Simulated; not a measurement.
A plane-wave DFT run (scalar-relativistic PAW potentials unless the input names others): input and command.

```yaml
crystal:
  lattice:
    - [3.984212684, 0.0, 0.0]
    - [-1.992106342, 3.4504293984, 0.0]
    - [0.0, 0.0, 5.6240305181]
  atoms:
    - { symbol: Sn, position: [0.3333333333, 0.6666666667, 0.25] }
    - { symbol: Sn, position: [0.6666666667, 0.3333333333, 0.75] }
    - { symbol: Ir, position: [0.0, 0.0, 0.0] }
    - { symbol: Ir, position: [0.0, 0.0, 0.5] }
basis:
  ecutwfc: 420
kpoints:
  mp_grid: { grid: [12, 12, 8] }
hamiltonian:
  xc: pbe
  pseudopotentials: { kind: nc }
scf:
  occupations: { method: gaussian, width: 0.1 }
  max_iter: 50
output:
  forces: true
  eigenvalues: true
  stress: true
magnetization:
  spin_polarized: true
  spin_orbit: true
```

```bash
dft run input.yaml --threads 1 --pin off --max-ram 2560MiB --backend cpu --events-out ev --progress --plain --runs-dir out
```

Task: What will the program do with this input?

Result: The program refuses it, because of spin-orbit coupling on scalar files and without noncollinear: true (magnetization: not typed → {"spin_polarized": true, "spin_orbit": true}; hamiltonian.pseudopotentials: not typed → {"kind": "nc"}). Without those keys it is accepted.

Abridged log:
```
Error: 2 input errors — fix all and re-run
  1. inconsistent input (magnetization.spin_orbit, magnetization.noncollinear): true requires noncollinear: true — spin–orbit coupling acts on 2-spinor wavefunctions; set both flags
  2. inconsistent input (magnetization.spin_orbit, hamiltonian.pseudopotentials.kind): true requires a fully-relativistic hamiltonian.pseudopotentials.kind (nc_fr or paw_fr), or kind: all_electron without datasets and paw, which then solves Dirac's equation on LAPW. paw_fr resolves this project's PAW files (source: dft) by j as it reads them
```